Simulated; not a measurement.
The system is ScF3.

```
CELL_PARAMETERS angstrom
4.01245 0.00000 0.00000
0.00000 4.01245 0.00000
0.00000 0.00000 4.01245
ATOMIC_POSITIONS crystal
Sc 0.00000 0.00000 0.00000
F 0.00000 0.00000 0.50000
F 0.00000 0.50000 0.00000
F 0.50000 0.00000 0.00000
```

Base run:

- Program: an electronic-structure code
- Functional: PBE
- Potentials or basis: built-in PAW
- Cutoff: 420 eV (not typed: the program's choice for these potentials)
- k mesh: 7 × 7 × 7
- Occupations: fermi-dirac, width 0.05 eV
- Spin: no spin polarisation

Its results: band gap on the k mesh 6.37 eV, indirect (least direct gap 6.87 eV); pressure 3.7 GPa.

**Question.** The run is repeated on the same cell with these changes: functional from PBE to revPBE. What comes out?

**Answer.** Band gap on the k mesh 6.42 eV, indirect (least direct gap 6.91 eV); pressure 6.0 GPa.

revPBE binds less tightly than PBE, so the same cell stands under more pressure.

Caveats: the PAW data sets come from PBE, with cores solved anew for the run's functional, which leaves a small shift of forces and pressure (some runs).

Wall times with 4 atoms in the input: PBE band structure, 1.8 s; revPBE band structure, 1.9 s. They ran on 2 threads of Intel Xeon at 2.6 GHz (Ice Lake). This isn't a like-for-like benchmark. The hosts were shared, and the program was a development build.
